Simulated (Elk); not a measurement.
## CaO under changes of volume

One of the cells (13.886 Å³/atom); the others are scaled copies at fixed shape and fractional positions:

```
CELL_PARAMETERS angstrom
0.00000 2.40356 2.40356
2.40356 0.00000 2.40356
2.40356 2.40356 0.00000
ATOMIC_POSITIONS crystal
Ca 0.00000 0.00000 0.00000
O 0.50000 0.50000 0.50000
```

The cell is a database's computed one.

```yaml
Program: Elk 11.2.3 (patched build)
Functional: LDA
Potentials_or_basis: APW+lo converged
rgkmax: 10
k_mesh: 10 × 10 × 10
Occupations: fermi-dirac, width 0.05 eV
Spin: no spin polarisation
```

```tsv
volume (Å³/atom)	energy over the lowest point (meV/atom)	gap on the mesh (eV)
13.052	0.00	3.45
13.330	2.48	3.46
13.608	9.16	3.47
13.886	19.61	3.48
14.163	33.43	3.49
14.441	?	?
14.719	69.69	3.50
```

**Question.** What does the run at 14.441 Å³/atom give?

**Answer.** Energy over the lowest point 50.22 meV/atom; gap on the mesh 3.50 eV.

Worked out: A Birch-Murnaghan fit of order 3 (a polynomial in V^(-2/3)) to the other rows has its minimum at 13.04 Å³/atom, just outside them, with B0 = V·E''(V) = 129 GPa and B' = 4.5. It gives 50.22 meV/atom at 14.441 Å³/atom, against the run's 50.22. A straight line through the other rows of the gap, of slope 0.429 eV per unit of ln V, gives 3.50 eV, against the run's 3.50.

Energies are extrapolated to zero smearing.

A mesh can miss the band edges.

Time and hardware: 7 timed runs behind this (LDA equation of state; inputs of 2 atoms) needed 44 to 50 s of wall time each (median 46 s), on 2 threads of Arm Neoverse V1. Launch command: `OMP_NUM_THREADS=2 elk`. The hosts were shared with other jobs.
